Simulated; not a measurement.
# TiRu: single points about a listed cell

How do energy, forces, pressure and gap of TiRu change under moves of single atoms, random distortions, swapped elements, distortions that keep the symmetry? Each case is one self-consistent run.

Computed with an electronic-structure code (DFT PBEsol, scalar-relativistic, plane waves, PAW, unless a step's input says otherwise).

1 further run of the same task is left out (set aside as unsound or not needed).

## (1) The structure to begin with

It takes space group Pm-3m (No. 221, cubic). Conventional cell: a = 3.067 Å, b = 3.067 Å, c = 3.067 Å, α = 90.00°, β = 90.00°, γ = 90.00°. Around Ti (site symmetry m-3m) lie 8 Ru at 2.66 Å. Ru (site symmetry m-3m) is surrounded by 8 Ti at 2.66 Å.

Coordinates:

```cif
data_structure
_symmetry_space_group_name_H-M 'P 1'
_symmetry_Int_Tables_number 1
_cell_length_a 3.0670
_cell_length_b 3.0670
_cell_length_c 3.0670
_cell_angle_alpha 90.000
_cell_angle_beta 90.000
_cell_angle_gamma 90.000
_cell_volume 28.85
loop_
_atom_site_label
_atom_site_type_symbol
_atom_site_fract_x
_atom_site_fract_y
_atom_site_fract_z
_atom_site_occupancy
Ti1 Ti 0.50000 0.50000 0.50000 1
Ru1 Ru 0.00000 0.00000 0.00000 1
```

The structure comes from the Crystallography Open Database.

## (2) A distortion that keeps the symmetry

Against the listed cell: strain xx, yy, zz, yz, xz, xy = -0.2, -0.2, -0.2, +0.0, +0.0, +0.0 %.

Contents of input.yaml:

```yaml
crystal:
  lattice:
    - [3.06080466, 0.0, 0.0]
    - [0.0, 3.06080466, 0.0]
    - [0.0, 0.0, 3.06080466]
  atoms:
    - { symbol: Ti, position: [0.5, 0.5, 0.5] }
    - { symbol: Ru, position: [0.0, 0.0, 0.0] }
basis:
  ecutwfc: 420
kpoints:
  mp_grid: { grid: [14, 14, 14] }
hamiltonian:
  xc: pbesol
scf:
  occupations: { method: gaussian, width: 0.1 }
output:
  forces: true
  stress: true
  eigenvalues: true
```

## (3) Random moves and strain, cell strained

Contents of input.yaml:

```yaml
crystal:
  lattice:
    - [3.10144241, 0.00913966, -0.00199355]
    - [0.00913966, 3.0955231, -0.01174661]
    - [-0.00199355, -0.01174661, 3.07549559]
  atoms:
    - { symbol: Ti, position: [0.4785034235, 0.4999608738, 0.4560710792] }
    - { symbol: Ru, position: [0.0214965765, 3.91262e-05, 0.0439289208] }
basis:
  ecutwfc: 420
kpoints:
  mp_grid: { grid: [12, 12, 12] }
hamiltonian:
  xc: pbesol
scf:
  occupations: { method: gaussian, width: 0.1 }
output:
  forces: true
  stress: true
  eigenvalues: true
```

## (4) A change within the space group

Contents of input.yaml:

```yaml
crystal:
  lattice:
    - [2.96919337, 0.0, 0.0]
    - [0.0, 2.96919337, 0.0]
    - [0.0, 0.0, 2.96919337]
  atoms:
    - { symbol: Ti, position: [0.5, 0.5, 0.5] }
    - { symbol: Ru, position: [0.0, 0.0, 0.0] }
basis:
  ecutwfc: 420
kpoints:
  mp_grid: { grid: [14, 14, 14] }
hamiltonian:
  xc: pbesol
scf:
  occupations: { method: gaussian, width: 0.1 }
output:
  forces: true
  stress: true
  eigenvalues: true
  populations: true
```

## (5) Substitution of an element, cell strained: Ti → Hf, first probe

Contents of input.yaml:

```yaml
crystal:
  lattice:
    - [3.2887982235, 0.0, 0.0]
    - [0.0, 3.2887982235, 0.0]
    - [0.0, 0.0, 3.2887982235]
  atoms:
    - { symbol: Hf, position: [0.5, 0.5, 0.5] }
    - { symbol: Ru, position: [0.0, 0.0, 0.0] }
basis:
  ecutwfc: 420
kpoints:
  mp_grid: { grid: [6, 6, 6] }
hamiltonian:
  xc: pbesol
scf:
  occupations: { method: gaussian, width: 0.1 }
output:
  forces: true
  stress: true
  eigenvalues: true
```

## (6) Substitution of an element, cell strained: Ti → Hf

Changes to input.yaml since step 5:

```diff
@@ -11,3 +11,3 @@
 kpoints:
-  mp_grid: { grid: [6, 6, 6] }
+  mp_grid: { grid: [12, 12, 12] }
 hamiltonian:
@@ -20 +20,2 @@
   eigenvalues: true
+  populations: true
```

## (7) One atom moved

Contents of input.yaml:

```yaml
crystal:
  lattice:
    - [3.067, 0.0, 0.0]
    - [0.0, 3.067, 0.0]
    - [0.0, 0.0, 3.067]
  atoms:
    - { symbol: Ti, position: [0.5072416042, 0.5118780567, 0.5720313009] }
    - { symbol: Ru, position: [0.0, 0.0, 0.0] }
basis:
  ecutwfc: 420
kpoints:
  mp_grid: { grid: [12, 12, 12] }
hamiltonian:
  xc: pbesol
scf:
  occupations: { method: gaussian, width: 0.1 }
output:
  forces: true
  stress: true
  eigenvalues: true
  populations: true
```

## (8) A distortion that keeps the symmetry

Contents of input.yaml:

```yaml
crystal:
  lattice:
    - [3.03826221, 0.0, 0.0]
    - [0.0, 3.03826221, 0.0]
    - [0.0, 0.0, 3.03826221]
  atoms:
    - { symbol: Ti, position: [0.5, 0.5, 0.5] }
    - { symbol: Ru, position: [0.0, 0.0, 0.0] }
basis:
  ecutwfc: 420
kpoints:
  mp_grid: { grid: [14, 14, 14] }
hamiltonian:
  xc: pbesol
scf:
  occupations: { method: gaussian, width: 0.1 }
output:
  forces: true
  stress: true
  eigenvalues: true
```

Q: Predict the outcome of this session. Wanted: for each run, case; energy; pressure; largest force.

As calculated:

| step | case | energy (meV/atom) | pressure (GPa) | largest force (eV/Å) | gap on the mesh (eV) |
| --- | --- | --- | --- | --- | --- |
| 2 | a distortion that keeps the symmetry | +0.0 | -3.3 | 0.00 | 0.00 |
| 3 | random moves and strain, cell strained | +136.6* | -3.6 | 1.61 | 0.00 |
| 4 | a change within the space group | +62.7 | 21.2 | 0.00 | 0.00 |
| 6 | substitution of an element, cell strained: Ti → Hf | n/a | -13.5 | 0.00 | 0.00 |
| 7 | one atom moved | +75.4* | -1.2 | 1.32 | 0.00 |
| 8 | a distortion that keeps the symmetry | -1.6 | 1.8 | 0.00 | 0.00 |

Energies are counted from step 2, with the smearing taken to zero; a star marks another k mesh, which can shift energies by itself, so starred rows don't rank against the others. Other atoms or functionals have another zero of energy (n/a). A gap of 0.00 means none on the mesh at this level.

**Reading.** Among the distorted cells of the listed formula and level the largest force, 1.61 eV/Å, comes in step 3, shared by 2 atoms. The pressure is 21.2 GPa in the smallest cell and -3.6 GPa in the largest; between them shape and moved atoms count too. The distorted cells of the listed formula and level show no gap on the mesh. The runs treat Hf without spin-orbit coupling.

Run times: 7 timed runs behind this (PBEsol single point; inputs of 2 atoms) took 1.5 to 49 s of wall time each (median 4.1 s), on one thread (processor not recorded). The program was a development build.
